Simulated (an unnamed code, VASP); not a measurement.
**Two plane-wave programs on SiC**

The input INCAR:

```
ALGO     = Normal         # electronic algorithm
EDIFF    = 1E-6           # SCF threshold, eV
EDIFFG   = -0.005         # ionic threshold
ENCUT    = 600            # plane-wave cutoff, eV
GGA      = PS             # functional
IBRION   = 2              # ionic algorithm
ISIF     = 3              # what is computed and relaxed
ISMEAR   = 0              # smearing method
LASPH    = True           # aspherical terms in the spheres
LCHARG   = False          # write CHGCAR
LREAL    = False          # projectors in reciprocal space
LWAVE    = False          # write WAVECAR
NELM     = 100            # most SCF steps
NSW      = 70             # ionic steps
PREC     = Accurate       # precision mode
SIGMA    = 0.02           # smearing width, eV
```

KPOINTS

```
k-points
0
Gamma
  12 12 2
```

Contents of POSCAR:

```
SiC
1.0
    3.0949980732      0.0000000000      0.0000000000
   -1.5474990366      2.6803469561      0.0000000000
    0.0000000000      0.0000000000     15.1864399598
Si C
6 6
Direct
    0.0000000000      0.0000000000      0.1250399221
    0.0000000000      0.0000000000      0.6250399221
    0.3333333333      0.6666666667      0.2918177992
    0.6666666667      0.3333333333      0.7918177992
    0.3333333333      0.6666666667      0.9583095063
    0.6666666667      0.3333333333      0.4583095063
    0.0000000000      0.0000000000     -0.0003123164
    0.0000000000      0.0000000000      0.4996876836
    0.3333333333      0.6666666667      0.1668296831
    0.6666666667      0.3333333333      0.6668296831
    0.3333333333      0.6666666667      0.8333154056
    0.6666666667      0.3333333333      0.3333154056
```

Input for the unnamed code:

```yaml
crystal:
  lattice:
    - [3.0949980732, 0.0, 0.0]
    - [-1.5474990366, 2.6803469561, 0.0]
    - [0.0, 0.0, 15.1864399598]
  atoms:
    - { symbol: Si, position: [0.0, 0.0, 0.1250399221] }
    - { symbol: Si, position: [0.0, 0.0, 0.6250399221] }
    - { symbol: Si, position: [0.3333333333, 0.6666666667, 0.2918177992] }
    - { symbol: Si, position: [0.6666666667, 0.3333333333, 0.7918177992] }
    - { symbol: Si, position: [0.3333333333, 0.6666666667, 0.9583095063] }
    - { symbol: Si, position: [0.6666666667, 0.3333333333, 0.4583095063] }
    - { symbol: C, position: [0.0, 0.0, -0.0003123164] }
    - { symbol: C, position: [0.0, 0.0, 0.4996876836] }
    - { symbol: C, position: [0.3333333333, 0.6666666667, 0.1668296831] }
    - { symbol: C, position: [0.6666666667, 0.3333333333, 0.6668296831] }
    - { symbol: C, position: [0.3333333333, 0.6666666667, 0.8333154056] }
    - { symbol: C, position: [0.6666666667, 0.3333333333, 0.3333154056] }
basis:
  ecutwfc: 420
kpoints:
  mp_grid: { grid: [12, 12, 2] }
hamiltonian:
  xc: pbesol
scf:
  occupations: { method: gaussian, width: 0.02 }
output:
  forces: true
  stress: true
  eigenvalues: true
relax:
  adjacent_minimum: "off"
  f_tol: 0.005
  max_steps: 50
  cell: { stress_tol: 0.05 }
```

Alike in both runs: task relaxation of cell and atoms; functional PBEsol; k mesh 12 × 12 × 2; occupations gaussian, width 0.02 eV; no spin polarisation.

|  | VASP | unnamed code |
| --- | --- | --- |
| version | VASP 6.6.1 | unnamed code |
| potentials or method | VASP PAW PBE potentials, release 64 (Si, C) | scalar-relativistic, plane waves, PAW |
| plane-wave cutoff (eV) | 600 | 420 |
| valence electrons in the cell | 48 | 48 |

```csv
,VASP,unnamed code,unnamed code less VASP
"gap on the k mesh at the Fermi level, each at its own relaxed structure (eV)",1.91,1.92,+0.008
relaxed volume (Å³/atom),10.34,10.34,-0.009
relaxed cell length with the largest relative difference (Å),15.112,15.107,-0.0054
energy change over the relaxation (meV/atom),-2,-2,-0.2
```

Caveats: the PAW data sets were made with another functional, which shifts forces and pressure a little (VASP). A k mesh can miss the band edges. PBEsol gaps usually lie below the measured ones, often by a third to a half.

Cost of the runs:

- unnamed code: 31 s of wall time on 2 threads of an Intel Xeon Platinum 8488C (Sapphire Rapids), started by `dft run input.yaml --threads 2 --pin off --max-ram 5120MiB --backend cpu --events-out ev --progress --plain --runs-dir out`.

Each time is that of a single run on a host shared with other jobs, which can slow it. The unnamed code's time covers its whole relaxation, of 4 steps. The unnamed code was a development build. These times show the scale of the cost.
